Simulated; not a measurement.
**Mg2Si: band gap under strain**

How does strain move the band edges of Mg2Si (database structure), and do the functionals agree on it? States: +5.0 % strain along z alone; +0.8 % biaxial strain in x and y, free along z.

The runs shown are made with an electronic-structure code. PAW datasets, plane waves. (Simulation; spin polarisation is off.)

## (1) The system as given

The unstrained cell was relaxed with r2SCAN; in each strained cell the atoms were relaxed again with r2SCAN. Names of k-points are those of the unstrained zone, where strain can split equivalent points. First state: +5.0 % strain along z alone.

It is tetragonal, I4/mmm (No. 139); a = 4.482 Å, c = 6.652 Å in the conventional setting, 22.27 Å³ an atom. Mg has 4 Si at 2.79 Å and 4 Mg at 3.17 Å; Si has 8 Mg at 2.79 Å.

As a file:

```cif
data_structure
_symmetry_space_group_name_H-M 'P 1'
_symmetry_Int_Tables_number 1
_cell_length_a 4.5939
_cell_length_b 4.5939
_cell_length_c 4.4816
_cell_angle_alpha 60.805
_cell_angle_beta 60.805
_cell_angle_gamma 58.390
_cell_volume 66.80
loop_
_atom_site_label
_atom_site_type_symbol
_atom_site_fract_x
_atom_site_fract_y
_atom_site_fract_z
_atom_site_occupancy
Mg1 Mg 0.25000 0.25000 0.25000 1
Mg2 Mg 0.75000 0.75000 0.75000 1
Si1 Si 0.00000 0.00000 0.00000 1
```

From earlier runs on the unstrained cell: PBE 0.20 eV, r2SCAN 0.45 eV, HSE06 0.56 eV; a = 6.338 Å.

## (2) +5.0 % strain along z alone: PBE

The input, input.yaml:

```yaml
crystal:
  lattice:
    - [0.0, 3.16897055, 3.3258345922]
    - [3.16897055, 0.0, 3.3258345922]
    - [3.16897055, 3.16897055, 0.0]
  atoms:
    - { symbol: Mg, position: [0.25, 0.25, 0.25] }
    - { symbol: Mg, position: [0.75, 0.75, 0.75] }
    - { symbol: Si, position: [0.0, 0.0, 0.0] }
kpoints:
  mp_grid: { grid: [8, 8, 8] }
  band_path:
    path:
      - [0.0, 0.0, 0.0]
      - [0.5, 0.0, 0.5]
      - [0.625, 0.25, 0.625]
      - [0.375, 0.375, 0.75]
      - [0.5, 0.5, 0.5]
      - [0.5, 0.25, 0.75]
      - [0.0, 0.5, 0.5]
    npoints: 1
hamiltonian:
  xc: pbe
scf:
  occupations: { method: fermi_dirac, width: 0.02 }
  n_extra_bands: 4
output:
  forces: true
  stress: true
  eigenvalues: true
```

Started as:

```
> dft run input.yaml --threads 4 --pin off --max-ram 5529MiB --backend cpu --events-out ev --progress --plain --runs-dir out
```

What it wrote:

```text
Warning: RAYON_NUM_THREADS=4 ignored (pool sized by the plan → 4); use --threads N
scf.n_extra_bands = 4 over 12 filled bands (N_el = 24.0): the run solves 16 bands
Engine: dft, aarch64-unknown-linux-gnu
Pseudopotentials: kind: paw
Pseudopotential: Mg, paw, valence charge 10, recommended cutoff 420 eV (normal), Mg.paw
Pseudopotential: Si, paw, valence charge 4, recommended cutoff 420 eV (normal), Si.paw
Functional definition: PBE
  parameter kappa = 0.804
  parameter beta = 0.06672455060314922
  exchange = pbe_x(kappa = kappa, mu = beta*pi^2/3)
  correlation = pbe_c(beta = beta)
Crystal: 3 atoms, lattice volume = 66.799 Å³
Basis set: ecut = 420 eV, 1307 PW (Γ), exchange–correlation on 64×64×60 points (8 copies of the dense FFT grid, shifted against one another)
Bands: 16, of which v1, the nominal top of the filled ones, is band 12 counted from 1 (11 counted from 0)
Symmetry: 16 space group operations
Space group: I4/mmm (ITA 139), of the structure as read, at distance tolerance 4.1e-5 Å
k-points: 59 of 512
Non-local potential: Mg, projectors of the file, l = 0: 3, l = 1: 2, l = 2: 1
Non-local potential: Si, projectors of the file, l = 0: 2, l = 1: 2, l = 2: 2
PAW form: soft (Blöchl's): semilocal exchange-correlation on the pseudo side does not see the compensation charge
PAW one-centre angular grid: Mg, 110 points (default); XC on 64 Gauss nodes
PAW one-centre angular grid: Si, 110 points (default); XC on 64 Gauss nodes
Initial density: superposition of atomic densities (neutral atoms: chi_scale 0, normalization atom), corrected by the library's trained network
Initial wavefunctions: pseudopotential atomic-orbital guess
Functional: x = pbe(κ = 0.804, μ = 0.2195149727645171), c = pbe(β = 0.06672455060314922)
SCF iter   1: F=—  HF=-4483.855000 eV  |F-HF|=—  |Δ(HF+E_count)|=         —  Δρ=3.75e-3  dr2=2.52e-2  ethr=1.77e-3  ⟨swp⟩=6.1  Hψ=4995  notcnv=0
preconditioner: auto → Kerker (q_TF=auto, 2.300 Å⁻¹)  [metal: Δε(μ)=0.039 eV  Ē_g=6.838 eV  σ=0.020 eV  W_gap=0.44  n_scr=14 (ndim 8)  ℏωp=12.9 eV  f_vac=0.013  D(μ)=0.22/eV (n_scr^D=0)]
SCF iter   2: F=—  HF=-4483.849747 eV  |F-HF|=—  |Δ(HF+E_count)|=   5.25e-3  Δρ=2.46e-3  dr2=1.11e-2  ethr=1.05e-4  ⟨swp⟩=2.0  Hψ=1620  notcnv=0
preconditioner: auto → none  [insulator: Δε(μ)=0.074 eV  Ē_g=6.852 eV  σ=0.020 eV  W_gap=0.72  n_scr=14 (ndim 8)  ℏωp=12.9 eV  f_vac=0.013  D(μ)=0.13/eV (n_scr^D=0)  ε∞_Penn≈4.5]
SCF iter   3: F=—  HF=-4483.847333 eV  |F-HF|=—  |Δ(HF+E_count)|=   2.41e-3  Δρ=5.19e-4  dr2=2.10e-4  ethr=4.63e-5  ⟨swp⟩=2.8  Hψ=1486  notcnv=0
SCF iter   4: F=—  HF=-4483.847312 eV  |F-HF|=—  |Δ(HF+E_count)|=   2.07e-5  Δρ=1.66e-4  dr2=2.53e-5  ethr=8.75e-7  ⟨swp⟩=2.1  Hψ=1525  notcnv=0
SCF iter   5: F=—  HF=-4483.847285 eV  |F-HF|=—  |Δ(HF+E_count)|=   2.70e-5  Δρ=4.98e-5  dr2=3.25e-6  ethr=1.06e-7  ⟨swp⟩=3.0  Hψ=1659  notcnv=0
SCF iter   6: F=-4483.847284 eV  HF=-4483.847284 eV  |F-HF|=5.07e-9  |Δ(HF+E_count)|=   1.07e-6  Δρ=5.98e-6  dr2=2.22e-8  ethr=4.17e-10  ⟨swp⟩=3.2  Hψ=3785  notcnv=0
SCF 1 converged in 6 iterations: F = -4483.847284 eV  dr2 = 2.22e-8
NSCF: frozen V_eff on 7 k-points
SCF converged after 6 iterations
Free energy (F): -4483.847284 eV
Harris-Foulkes:  -4483.847284 eV  (|F-HF|=5.07e-9)
Internal energy: -4483.847197 eV  (E = F + TS)
E sigma→0 (E₀):  -4483.847241 eV
Entropy (-TS):   -0.000087 eV (-0.029 meV/atom)
Fermi energy:    5.663016 eV
--- Per-component energies (eV) ---
  E_band       = -713.352592
  E_kinetic    = 189.452990
  E_local      = -3433.009688  (includes V_loc(G=0)·N_el)
  E_nonlocal   = 216.702888
  E_hartree    = 1246.315797
  E_xc         = -112.083176
  E_vxc        = -120.156256  (∫ρ·V_xc dr)
  E_paw        = -1097.765406  (= ΣΔE_a)
  E_vpaw       = -58.976913  (= ΣTr[D̂ρ^β])
  E_aug_tail   = -0.000002  (compensation charges beyond the density's cutoff)
  E_ewald      = -1493.460601
  E_smearing   = -0.000087  (= −TS)
  E_closure    = -0.000000  (closes the sum)
  Σ components = -4483.847284   (vs F -4483.847284, Δ=0.00e0)
--- Forces (eV/Å), atoms counted from 1 ---
  atom   1  Mg     0.00000000     0.00000000    -0.00000000
  atom   2  Mg    -0.00000000     0.00000000     0.00000000
  atom   3  Si     0.00000000     0.00000000     0.00000000
  max |Σ_I F_I| component: 1.39e-17 eV/Å
--- Stress (GPa, compression-positive) ---
       -0.322029       0.000000      -0.000000
        0.000000      -0.322029      -0.000000
       -0.000000      -0.000000      -4.669887
  P = ⅓ Tr σ = -1.7713 GPa (-17.713 kbar)
--- Band table (eV; the first three rows and the last of 59) ---
  k-point 0: bands = ["-70.4705", "-70.4679", "-37.2339", "-37.2339", "-37.2195", "-37.2184", "-37.2184", "-37.2126", "-3.3946", "5.3870", "5.6092", "5.6092", "7.1384", "7.9782", "7.9782", "8.2245"]
  k-point 1: bands = ["-70.4704", "-70.4680", "-37.2333", "-37.2333", "-37.2193", "-37.2191", "-37.2190", "-37.2129", "-3.2596", "4.3851", "5.3023", "5.4747", "7.3901", "8.2538", "8.3529", "8.7011"]
  k-point 2: bands = ["-70.4701", "-70.4682", "-37.2317", "-37.2316", "-37.2208", "-37.2207", "-37.2186", "-37.2137", "-2.8766", "2.8030", "4.9948", "5.2381", "6.9933", "8.4615", "8.5656", "10.1224"]
  k-point 58: bands = ["-70.4700", "-70.4684", "-37.2349", "-37.2349", "-37.2232", "-37.2176", "-37.2176", "-37.2095", "-1.5903", "0.9704", "3.8272", "3.8272", "5.9300", "6.2123", "13.2893", "13.2893"]
```

Run time: 1.3 s. Hardware: 4 threads of Arm Neoverse V1, shared host; peak memory 0.36 GiB.

PBE gives an indirect gap of 0.12 eV, from Γ to X; the least direct gap is 1.53 eV.

Levels at the named points, in eV from the top of band v (v: the last filled band by count, c: the next):

| point | v−1 | v | c | c+1 |
| --- | --- | --- | --- | --- |
| Γ | 0.00 | 0.00 | 1.53 | 2.37 |
| X | -2.09 | -1.97 | 0.12 | 0.12 |
| U | -3.44 | -1.73 | 0.51 | 2.67 |
| K | -3.34 | -1.47 | 0.85 | 3.16 |
| L | -0.92 | -0.60 | 0.94 | 2.41 |
| W | -3.44 | -2.60 | 2.69 | 3.30 |

## (3) +5.0 % strain along z alone: r2SCAN

Edit input.yaml of step 2 so:

```diff
@@ -22,3 +22,3 @@
 hamiltonian:
-  xc: pbe
+  xc: r2scan
 scf:
```

Started as:

```
> dft run input.yaml --threads 4 --pin off --max-ram 5529MiB --backend cpu --events-out ev --progress --plain --runs-dir out
```

What it wrote, shortened:

```text
Warning: RAYON_NUM_THREADS=4 ignored (pool sized by the plan → 4); use --threads N
scf.n_extra_bands = 4 over 12 filled bands (N_el = 24.0): the run solves 16 bands
[...]
[... 1 set-up line as earlier in the session ...]
Pseudopotential: Mg, paw, valence charge 10, recommended cutoff 500 eV (meta_gga), Mg.paw
Pseudopotential: Si, paw, valence charge 4, recommended cutoff 500 eV (meta_gga), Si.paw
Functional definition: r2SCAN
[...]
Crystal: 3 atoms, lattice volume = 66.799 Å³
Basis set: ecut = 500 eV, 1721 PW (Γ), exchange–correlation on 144×144×144 points (64 copies of the dense FFT grid, shifted against one another)
Bands: 16, of which v1, the nominal top of the filled ones, is band 12 counted from 1 (11 counted from 0)
[... 2 set-up lines as earlier in the session ...]
k-points: 59 of 512
[...]
SCF iter   6: F=-4492.429758 eV  HF=-4492.429758 eV  |F-HF|=2.16e-10  |Δ(HF+E_count)|=   1.23e-7  Δρ=1.23e-6  dr2=1.57e-9  dr2_τ=2.82e-11  ethr=1.58e-10  ⟨swp⟩=2.7  Hψ=3210  notcnv=0
[...]
NSCF: frozen V_eff on 7 k-points
SCF converged after 6 iterations
Free energy (F): -4492.429758 eV
[...]
E sigma→0 (E₀):  -4492.429758 eV
Entropy (-TS):   -0.000001 eV (-0.000 meV/atom)
Fermi energy:    5.719159 eV
[...]
--- Forces (eV/Å), atoms counted from 1 ---
  atom   1  Mg     0.00000000    -0.00000000    -0.00000000
  atom   2  Mg    -0.00000000     0.00000000     0.00000000
  atom   3  Si     0.00000000     0.00000000     0.00000000
[...]
--- Stress (GPa, compression-positive) ---
       -0.915237       0.000000      -0.000000
        0.000000      -0.915237      -0.000000
       -0.000000      -0.000000      -5.751614
  P = ⅓ Tr σ = -2.5274 GPa (-25.274 kbar)
--- Band table (eV; the first three rows and the last of 59) ---
  k-point 0: bands = ["-73.4864", "-73.4838", "-38.5954", "-38.5954", "-38.5805", "-38.5792", "-38.5792", "-38.5732", "-3.8667", "5.3112", "5.5452", "5.5452", "7.6320", "8.1602", "8.1602", "8.4290"]
[...]
```

It took 3.4 s on 4 threads of Arm Neoverse V1, shared host; peak memory 0.57 GiB.

The r2SCAN gap is 0.35 eV and indirect (Γ to X), with 2.00 eV as the least direct one.

Stress along x, y, z: -0.92, -0.92, -5.75 GPa (compression positive).

## (4) +5.0 % strain along z alone: HSE06

Edit input.yaml of step 3 so:

```diff
@@ -10,3 +10,3 @@
 kpoints:
-  mp_grid: { grid: [8, 8, 8] }
+  mp_grid: { grid: [6, 6, 6] }
   band_path:
@@ -22,3 +22,3 @@
 hamiltonian:
-  xc: r2scan
+  xc: hse06
 scf:
```

Started as:

```
> dft run input.yaml --threads 4 --pin off --max-ram 5529MiB --backend cpu --events-out ev --progress --plain --runs-dir out
```

What it wrote, shortened:

```text
Warning: output.stress: scf.convergence.dr2_threshold = 1e-7 eV (the SCF's general default) is looser than the 3e-10 eV advised for a printed stress (1e-10 eV for each atom of the cell: 3). What an SCF threshold leaves in a stress goes as its square root, and in the free energy as the [...]
Warning: output.stress: scf.exx.energy_threshold = 1e-6 eV is looser than the 3e-8 eV advised for a stress under a hybrid functional (1e-8 eV for each atom of the cell: 3). Every SCF of the exchange loop can meet its threshold on dr2 while the loop round them stops early: no threshold on [...]
Warning: RAYON_NUM_THREADS=4 ignored (pool sized by the plan → 4); use --threads N
scf.n_extra_bands = 4 over 12 filled bands (N_el = 24.0): the run solves 16 bands
[...]
[... 3 set-up lines as earlier in the session ...]
Functional definition: HSE06
[...]
Crystal: 3 atoms, lattice volume = 66.799 Å³
Basis set: ecut = 420 eV, 1307 PW (Γ), exchange–correlation on 64×64×60 points (8 copies of the dense FFT grid, shifted against one another)
[...]
hybrid outer 2: dexx = +1.449e-7 eV, tail = 2.39e-8 eV, Δε = 1.99e-3 eV (about 1.07e-4 eV left of the loop's levels)
NSCF: frozen V_eff on 7 k-points
hybrid SCF converged: 2 outer / 9 inner (+7 warm-up), last move |dexx| = 1.45e-7 eV, tail = 2.39e-8 eV
Stability not checked: this state was not tested for a lower state beside it, because the functional holds exact exchange (a hybrid, or Hartree-Fock), whose exchange loop this test does not read (fock_operator; see scf.lower_state_search)
Free energy (F): -4484.933745 eV
Frozen-core exchange: fock
[...]
E sigma→0 (E₀):  -4484.933745 eV
Entropy (-TS):   -0.000000 eV (-0.000 meV/atom)
Fermi energy:    5.607319 eV
[...]
--- Forces (eV/Å), atoms counted from 1 ---
  atom   1  Mg     0.00000000    -0.00000000    -0.00000000
  atom   2  Mg    -0.00000000    -0.00000000     0.00000000
  atom   3  Si     0.00000000     0.00000000     0.00000000
[...]
--- Stress (GPa, compression-positive) ---
       -0.972422       0.000000      -0.000000
        0.000000      -0.972422      -0.000000
       -0.000000      -0.000000      -5.707650
  P = ⅓ Tr σ = -2.5508 GPa (-25.508 kbar)
--- Band table (eV; the first three rows and the last of 30) ---
  k-point 0: bands = ["-76.0330", "-76.0301", "-40.9317", "-40.9317", "-40.9168", "-40.9168", "-40.9165", "-40.9098", "-4.7437", "5.1449", "5.3754", "5.3754", "7.4966", "8.2877", "8.2877", "8.5458"]
[...]
```

It took 43 s on 4 threads of Arm Neoverse V1, shared host; peak memory 1.6 GiB.

The HSE06 gap is 0.46 eV and indirect (Γ to X), with 2.12 eV as the least direct one.

## (5) +0.8 % biaxial strain in x and y, free along z: PBE

The symmetry is I4/mmm (No. 139, tetragonal); a = 4.517 Å, c = 6.317 Å in the conventional setting, 21.48 Å³ an atom. Near Mg stand 4 Si at 2.76 Å and 2 Mg at 3.16 Å; near Si stand 8 Mg at 2.76 Å. The free direction took -0.32 %.

Edit input.yaml of step 4 so:

```diff
@@ -2,5 +2,5 @@
   lattice:
-    - [0.0, 3.16897055, 3.3258345922]
-    - [3.16897055, 0.0, 3.3258345922]
-    - [3.16897055, 3.16897055, 0.0]
+    - [0.0, 3.1936885203, 3.1587313415]
+    - [3.1936885203, 0.0, 3.1587313415]
+    - [3.1936885203, 3.1936885203, 0.0]
   atoms:
@@ -10,3 +10,3 @@
 kpoints:
-  mp_grid: { grid: [6, 6, 6] }
+  mp_grid: { grid: [8, 8, 8] }
   band_path:
@@ -19,6 +19,6 @@
       - [0.5, 0.25, 0.75]
-      - [0.0, 0.5, 0.5]
+      - [0.5, 0.5, 0.0]
     npoints: 1
 hamiltonian:
-  xc: hse06
+  xc: pbe
 scf:
```

Started as:

```
> dft run input.yaml --threads 4 --pin off --max-ram 5529MiB --backend cpu --events-out ev --progress --plain --runs-dir out
```

What it wrote, shortened:

```text
Warning: RAYON_NUM_THREADS=4 ignored (pool sized by the plan → 4); use --threads N
scf.n_extra_bands = 4 over 12 filled bands (N_el = 24.0): the run solves 16 bands
[...]
[... 4 set-up lines as earlier in the session ...]
[...]
Crystal: 3 atoms, lattice volume = 64.436 Å³
Basis set: ecut = 420 eV, 1243 PW (Γ), exchange–correlation on 64×64×64 points (8 copies of the dense FFT grid, shifted against one another)
Bands: 16, of which v1, the nominal top of the filled ones, is band 12 counted from 1 (11 counted from 0)
[... 1 set-up line as earlier in the session ...]
Space group: I4/mmm (ITA 139), of the structure as read, at distance tolerance 4.0e-5 Å
k-points: 59 of 512
[...]
SCF iter   6: F=-4483.888389 eV  HF=-4483.888389 eV  |F-HF|=1.35e-10  |Δ(HF+E_count)|=   7.21e-9  Δρ=5.34e-7  dr2=2.65e-10  ethr=4.12e-11  ⟨swp⟩=2.1  Hψ=3037  notcnv=0
[...]
NSCF: frozen V_eff on 7 k-points
SCF converged after 6 iterations
Free energy (F): -4483.888389 eV
[...]
E sigma→0 (E₀):  -4483.888379 eV
Entropy (-TS):   -0.000020 eV (-0.007 meV/atom)
Fermi energy:    5.940681 eV
[...]
--- Forces (eV/Å), atoms counted from 1 ---
  atom   1  Mg     0.00000000     0.00000000    -0.00000000
  atom   2  Mg    -0.00000000     0.00000000     0.00000000
  atom   3  Si     0.00000000     0.00000000     0.00000000
[...]
--- Stress (GPa, compression-positive) ---
       -0.323577       0.000000      -0.000000
        0.000000      -0.323577      -0.000000
       -0.000000      -0.000000       0.696141
  P = ⅓ Tr σ = 0.0163 GPa (0.163 kbar)
--- Band table (eV; the first three rows and the last of 59) ---
  k-point 0: bands = ["-70.0872", "-70.0842", "-36.8490", "-36.8452", "-36.8452", "-36.8332", "-36.8319", "-36.8319", "-3.2499", "5.8161", "5.8161", "5.8635", "7.6726", "8.3624", "8.4182", "8.4182"]
[...]
```

It took 1.2 s on 4 threads of Arm Neoverse V1, shared host; peak memory 0.36 GiB.

Gap with PBE: 0.15 eV, valence top at Γ, conduction bottom at (0.50, 0.50, 0.00). Least direct gap: 1.81 eV.

Near the gap, in eV above the top of the last filled band v; c is the band after it:

```csv
point,v−1,v,c,c+1
Γ,-0.05,0.00,1.81,2.50
X,-1.95,-1.93,0.20,0.41
U,-3.44,-1.62,0.70,2.98
K,-3.46,-1.68,0.62,2.86
L,-0.76,-0.69,1.21,2.49
W,-3.56,-2.67,2.61,3.43
```

## (6) +0.8 % biaxial strain in x and y, free along z: r2SCAN

Edit input.yaml of step 5 so:

```diff
@@ -22,5 +22,5 @@
 hamiltonian:
-  xc: pbe
+  xc: r2scan
 scf:
-  occupations: { method: fermi_dirac, width: 0.02 }
+  occupations: { method: fixed }
   n_extra_bands: 4
```

Started as:

```
> dft run input.yaml --threads 4 --pin off --max-ram 5529MiB --backend cpu --events-out ev --progress --plain --runs-dir out
```

What it wrote, shortened:

```text
Warning: RAYON_NUM_THREADS=4 ignored (pool sized by the plan → 4); use --threads N
scf.n_extra_bands = 4 over 12 filled bands (N_el = 24.0): the run solves 16 bands
[...]
[... 4 set-up lines as earlier in the session ...]
[...]
Crystal: 3 atoms, lattice volume = 64.436 Å³
Basis set: ecut = 500 eV, 1639 PW (Γ), exchange–correlation on 144×144×144 points (64 copies of the dense FFT grid, shifted against one another)
Bands: 16, of which v1, the nominal top of the filled ones, is band 12 counted from 1 (11 counted from 0)
[... 2 set-up lines as earlier in the session ...]
k-points: 59 of 512
[...]
SCF iter   6: F=-4492.484761 eV  HF=-4492.484761 eV  |F-HF|=7.23e-10  |Δ(HF+E_count)|=   6.20e-8  Δρ=9.88e-7  dr2=1.21e-9  dr2_τ=2.14e-11  ethr=6.95e-11  ⟨swp⟩=4.0  Hψ=4084  notcnv=0
[...]
NSCF: frozen V_eff on 7 k-points
SCF converged after 6 iterations
Free energy (F): -4492.484761 eV
[...]
E sigma→0 (E₀):  -4492.484761 eV
Fermi energy:    5.793142 eV
[...]
--- Forces (eV/Å), atoms counted from 1 ---
  atom   1  Mg     0.00000000     0.00000000    -0.00000000
  atom   2  Mg    -0.00000000     0.00000000     0.00000000
  atom   3  Si     0.00000000     0.00000000     0.00000000
[...]
--- Stress (GPa, compression-positive) ---
       -1.073809       0.000000      -0.000000
        0.000000      -1.073809      -0.000000
       -0.000000      -0.000000       0.058659
  P = ⅓ Tr σ = -0.6963 GPa (-6.963 kbar)
--- Band table (eV; the first three rows and the last of 59) ---
  k-point 0: bands = ["-73.0966", "-73.0936", "-38.2049", "-38.2010", "-38.2010", "-38.1883", "-38.1869", "-38.1869", "-3.7288", "5.7433", "5.7433", "5.7931", "8.1828", "8.5509", "8.6113", "8.6113"]
[...]
```

Wall time 3.2 s (4 threads of Arm Neoverse V1, shared host); peak memory 0.57 GiB.

Gap with r2SCAN: 0.39 eV, valence top at Γ, conduction bottom at (0.50, 0.50, 0.00). Least direct gap: 2.39 eV.

Stress along x, y, z: -1.07, -1.07, 0.06 GPa (compression positive).

## (7) +0.8 % biaxial strain in x and y, free along z: HSE06

Edit input.yaml of step 6 so:

```diff
@@ -10,3 +10,3 @@
 kpoints:
-  mp_grid: { grid: [8, 8, 8] }
+  mp_grid: { grid: [6, 6, 6] }
   band_path:
@@ -22,3 +22,3 @@
 hamiltonian:
-  xc: r2scan
+  xc: hse06
 scf:
```

Started as:

```
> dft run input.yaml --threads 4 --pin off --max-ram 5529MiB --backend cpu --events-out ev --progress --plain --runs-dir out
```

What it wrote, shortened:

```text
Warning: output.stress: scf.convergence.dr2_threshold = 1e-7 eV (the SCF's general default) is looser than the 3e-10 eV advised for a printed stress (1e-10 eV for each atom of the cell: 3). What an SCF threshold leaves in a stress goes as its square root, and in the free energy as the [...]
Warning: output.stress: scf.exx.energy_threshold = 1e-6 eV is looser than the 3e-8 eV advised for a stress under a hybrid functional (1e-8 eV for each atom of the cell: 3). Every SCF of the exchange loop can meet its threshold on dr2 while the loop round them stops early: no threshold on [...]
Warning: RAYON_NUM_THREADS=4 ignored (pool sized by the plan → 4); use --threads N
scf.n_extra_bands = 4 over 12 filled bands (N_el = 24.0): the run solves 16 bands
[...]
[... 4 set-up lines as earlier in the session ...]
[...]
davidson cushion auto → on  (no smearing: the cushion is to keep the highest requested band from converging to the state above it; pin scf.eigensolver.cushion to override)
[...]
NSCF: frozen V_eff on 7 k-points
hybrid SCF converged: 2 outer / 9 inner (+4 warm-up), last move |dexx| = 1.51e-7 eV, tail = 3.12e-8 eV
Stability not checked: this state was not tested for a lower state beside it, because the functional holds exact exchange (a hybrid, or Hartree-Fock), whose exchange loop this test does not read (fock_operator; see scf.lower_state_search)
Free energy (F): -4484.988407 eV
Frozen-core exchange: fock
[...]
E sigma→0 (E₀):  -4484.988407 eV
Fermi energy:    5.620768 eV
[...]
--- Forces (eV/Å), atoms counted from 1 ---
  atom   1  Mg     0.00000000     0.00000000    -0.00000000
  atom   2  Mg    -0.00000000     0.00000000     0.00000000
  atom   3  Si     0.00000000     0.00000000     0.00000000
[...]
--- Stress (GPa, compression-positive) ---
       -1.089359       0.000000      -0.000000
        0.000000      -1.089359      -0.000000
       -0.000000      -0.000000       0.016052
  P = ⅓ Tr σ = -0.7209 GPa (-7.209 kbar)
--- Band table (eV; the first three rows and the last of 30) ---
  k-point 0: bands = ["-75.6442", "-75.6410", "-40.5413", "-40.5374", "-40.5374", "-40.5262", "-40.5246", "-40.5246", "-4.6182", "5.5717", "5.5717", "5.6208", "8.0449", "8.6797", "8.7380", "8.7380"]
[...]
```

Run time: 39 s. Hardware: 4 threads of Arm Neoverse V1, shared host; peak memory 1.5 GiB.

HSE06 gives an indirect gap of 0.51 eV, from Γ to (0.50, 0.50, 0.00); the least direct gap is 2.42 eV.

## (8) What strain did

Least gap in eV (negative: overlap), with the change from the unstrained cell in brackets:

```
                                         state  volume change (%)           PBE        r2SCAN         HSE06
                   +5.0 % strain along z alone               +5.0  0.12 (-0.08)  0.35 (-0.10)  0.46 (-0.10)
+0.8 % biaxial strain in x and y, free along z               +1.2  0.15 (-0.05)  0.39 (-0.06)  0.51 (-0.05)
```

With HSE06, of the states in the table +5.0 % strain along z alone shifts the gap most, by -0.098 eV. PBE and HSE06 differ by 0.36 eV on the unstrained gap, and by at most 0.01 eV on its change: the two disagree on the size of the gap but agree on its response to strain.
